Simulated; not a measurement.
# TaC: how the settings move a relaxation

Question: which choices in the input matter for TaC?

The COD entry's cell or inner coordinates are ideal or old and differ from later refinements, so a difference from it is no clean test against experiment.

Program: an electronic-structure code. Level of theory: reference: DFT, PBE, all-electron LAPW, scalar-relativistic. These are calculated values, not measurements.

### 1 The system as given

Symmetry: Fm-3m, No. 225, cubic system. The conventional cell has a = 4.355 Å, b = 4.355 Å, c = 4.355 Å, α = 90.00°, β = 90.00°, γ = 90.00°. Around Ta (site symmetry m-3m) lie 6 C at 2.18 Å. C (site symmetry m-3m) is surrounded by 6 Ta at 2.18 Å.

Structure file:

```xyz
2
Lattice="0.0000 2.1776 2.1776 2.1776 0.0000 2.1776 2.1776 2.1776 0.0000" Properties=species:S:1:pos:R:3 pbc="T T T"
Ta    0.0000    0.0000    0.0000
C     2.1776    2.1776    2.1776
```

### 2 Reference

Contents of input.yaml:

```yaml
crystal:
  lattice:
    - [0.0, 2.1776199197, 2.1776199197]
    - [2.1776199197, 0.0, 2.1776199197]
    - [2.1776199197, 2.1776199197, 0.0]
  atoms:
    - { symbol: Ta, position: [0.0, 0.0, 0.0] }
    - { symbol: C, position: [0.5, 0.5, 0.5] }
kpoints:
  mp_grid: { grid: [13, 13, 13] }
scf:
  occupations: { method: fermi_dirac, width: 0.05 }
hamiltonian:
  xc: pbe
  pseudopotentials: { kind: all_electron, lapw: { basis_error: 0.001 } }
output:
  forces: true
  stress: true
relax:
  f_tol: 0.005
  max_steps: 80
  cell: {}
```

Command:

```
$ dft run input.yaml --threads 1 --pin off --max-ram 2048MiB --backend cpu --events-out ev --progress --plain --runs-dir out
```

### 3 Changing settings: mp_grid.grid [6, 6, 6], mixing.algorithm msr1, mixing.beta 0.7

input.yaml: that of step 2 with these lines changed.

```diff
@@ -9,5 +9,6 @@
 kpoints:
-  mp_grid: { grid: [13, 13, 13] }
+  mp_grid: { grid: [6, 6, 6] }
 scf:
   occupations: { method: fermi_dirac, width: 0.05 }
+  mixing: { algorithm: msr1, beta: 0.7 }
 hamiltonian:
```

### 4 Changing settings: mp_grid.grid [10, 10, 10]

input.yaml: that of step 2 with these lines changed.

```diff
@@ -9,3 +9,3 @@
 kpoints:
-  mp_grid: { grid: [13, 13, 13] }
+  mp_grid: { grid: [10, 10, 10] }
 scf:
```

Q: Predict the outcome of this session. Wanted: for each run, ending; energy change; pressure; gap; force.

As calculated:

```tsv
run	ending	energy change	pressure (GPa)	gap (eV)	force (eV/Å)	cycles	time
reference	converged	0	0.0	0.00	0.00	31	76 s
1: mp_grid.grid [6, 6, 6], mixing.algorithm msr1, mixing.beta 0.7	converged	+4.5 meV/atom	0.0	0.00	0.00	33	20 s
2: mp_grid.grid [10, 10, 10]	converged	-2.2 meV/atom	0.0	0.00	0.00	29	45 s
```

**Reading.** Of the converged runs whose energies compare with the reference's, «mp_grid.grid [6, 6, 6], mixing.algorithm msr1, mixing.beta 0.7» moves the energy most (+4.5 meV/atom) and «mp_grid.grid [10, 10, 10]» least (-2.2 meV/atom). Of the variants the dearest is «mp_grid.grid [10, 10, 10]» (45 s), the cheapest «mp_grid.grid [6, 6, 6], mixing.algorithm msr1, mixing.beta 0.7» (20 s), on a shared host.

**Sources of the measured values.**

Rietveld refinement of X-ray data from a commercial powder gives $a = 4.4557 \pm 0.0001$ Å at room temperature [1]. A 150 nm sputtered (111) film on sapphire, annealed at 1600 °C, is slightly rhombohedral, with a cell angle of 89.7° [2]; this describes the supported film, not the bulk cubic phase.

Magnetic susceptibility places the superconducting transition at 10.3 K both in loose powder [1] and in a flux-grown single crystal [3]. An s-wave fit to the crystal's specific heat gives a lower 9.7 K [3]. A 3 nm epitaxial (111) film on 4H-SiC has its resistive transition at 9.1 K, which the source considers consistent with stoichiometric cubic TaC [4]. Carbon vacancies, common in this carbide, lower the transition temperature.

The normal-state electronic specific-heat coefficient is $3.1 \pm 0.8$ mJ mol$^{-1}$ K$^{-2}$ for pressed powder [1]. The crystal gives 2.21 mJ mol$^{-1}$ K$^{-2}$, from a fit that left the coefficient free in case part of the sample was not superconducting [3]. Electron-phonon coupling raises this coefficient above the bare band-structure value by a factor $1+\lambda$.

The coupling constant $\lambda$, derived from the McMillan formula with $\mu^* = 0.13$, is $0.65 \pm 0.03$ for the powder [1] and 0.986 for the crystal [3]. With nearly equal transition temperatures, the difference lies in the Debye temperatures used; the larger $\lambda$ rests on a resistive one that is unusually low for so stiff a carbide, and is therefore doubtful.

Sources

[1] "Superconductivity and topological aspects of the rock-salt carbides NbC and TaC" (2020, arXiv:2006.02321)
[2] "Designing low-cost TaC virtual substrates for $Al_xGa_{1-x}N$ epitaxy" (2022, arXiv:2208.11769)
[3] "Superconductivity in centrosymmetric topological superconductor candidate TaC" (2021, arXiv:2102.02003)
[4] "Bottom-up growth of monolayer honeycomb SiC" (2023, arXiv:2301.06498)

Cost: 3 timed runs behind this (inputs of 2 atoms) took 20 to 76 s of wall time each, on one thread (processor not recorded). The program was a development build.
